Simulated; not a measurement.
**Band structure of Ag**

```
Ag
1.0
     2.92230    0.00000    0.00000
    -1.46115    2.53079    0.00000
     0.00000    0.00000    4.70166
Ag
2
Direct
  0.33333 0.66667 0.25000
  0.66667 0.33333 0.75000
```

Atom numbers follow the list: Ag1, Ag2.

Structure from Materials Project entry mp-10597 (possibly hypothetical), not relaxed further.

Level of theory: DFT, r2SCAN, all-electron LAPW, scalar-relativistic.

Settings: a Γ-centred 13×13×7 k mesh, Fermi–Dirac smearing of 0.03 eV, basis error target 0.5 meV/atom, no spin polarisation.

Points in fractions of the reciprocal vectors of this cell: Γ (0, 0, 0), M (0.5, 0, 0), K (0.333, 0.333, 0), A (0, 0, 0.5), L (0.5, 0, 0.5), H (0.333, 0.333, 0.5). The path joins them by straight lines in the order Γ–M–K–Γ–A–L–H–A–L; legs that retrace an earlier one aren't tabulated. Energies are in eV from the Fermi level.

Question: Metal or insulator at this level of theory?

Answer: No gap opens: metallic or semimetallic.

Question: Tabulate bands 17 to 21, counted from the lowest band of the run, along the path.

Answer: 
| k (1/Å) | point | band 17 | band 18 | band 19 | band 20 | band 21 |
| --- | --- | --- | --- | --- | --- | --- |
| 0.00 | Γ | -4.57 | -3.52 | -3.52 | -0.24 | 3.70 |
| 0.31 |  | -4.65 | -4.04 | -3.47 | 0.83 | 3.81 |
| 0.62 |  | -4.18 | -4.14 | -3.38 | 3.01 | 4.26 |
| 0.93 |  | -3.56 | -3.33 | -2.46 | 4.46 | 5.55 |
| 1.24 | M | -3.31 | -3.29 | -0.01 | 1.38 | 7.10 |
| 1.42 |  | -3.36 | -3.34 | 0.24 | 1.49 | 7.28 |
| 1.60 |  | -3.42 | -3.42 | 0.91 | 1.81 | 7.47 |
| 1.78 |  | -3.50 | -3.48 | 1.87 | 2.30 | 5.22 |
| 1.96 | K | -3.63 | -3.50 | 3.01 | 3.01 | 3.06 |
| 2.32 |  | -3.45 | -3.39 | -0.80 | 5.40 | 6.01 |
| 2.67 |  | -3.97 | -3.41 | -3.40 | 3.82 | 4.57 |
| 3.03 |  | -4.55 | -4.12 | -3.46 | 1.12 | 3.85 |
| 3.39 | Γ | -4.57 | -3.52 | -3.52 | -0.24 | 3.70 |
| 3.56 |  | -4.48 | -3.53 | -3.53 | -1.05 | 4.72 |
| 3.73 |  | -4.28 | -3.57 | -3.57 | -2.47 | 6.76 |
| 3.89 |  | -4.04 | -3.79 | -3.67 | -3.67 | 9.14 |
| 4.06 | A | -3.83 | -3.83 | -3.83 | -3.83 | 11.62 |
| 4.37 |  | -3.85 | -3.85 | -3.40 | -3.40 | 11.93 |
| 4.68 |  | -3.82 | -3.82 | -2.50 | -2.50 | 11.09 |
| 4.99 |  | -3.54 | -3.54 | -0.87 | -0.87 | 6.98 |
| 5.30 | L | -3.34 | -3.34 | 0.76 | 0.76 | 4.50 |
| 5.48 |  | -3.40 | -3.40 | 1.11 | 1.11 | 4.57 |
| 5.66 |  | -3.42 | -3.42 | 1.98 | 1.98 | 4.76 |
| 5.84 |  | -3.45 | -3.45 | 3.13 | 3.13 | 5.12 |
| 6.02 | H | -3.48 | -3.48 | 4.04 | 4.04 | 5.60 |
| 6.38 |  | -3.35 | -3.35 | 0.88 | 0.88 | 7.78 |
| 6.73 |  | -3.57 | -3.57 | -1.96 | -1.96 | 11.42 |
| 7.09 |  | -3.85 | -3.85 | -3.29 | -3.29 | 12.03 |
| 7.45 | A | -3.83 | -3.83 | -3.83 | -3.83 | 11.62 |

Cost: the run behind this (2 atoms in its input) took 29 s (wall time) on one thread (processor not recorded). The program was a development build.
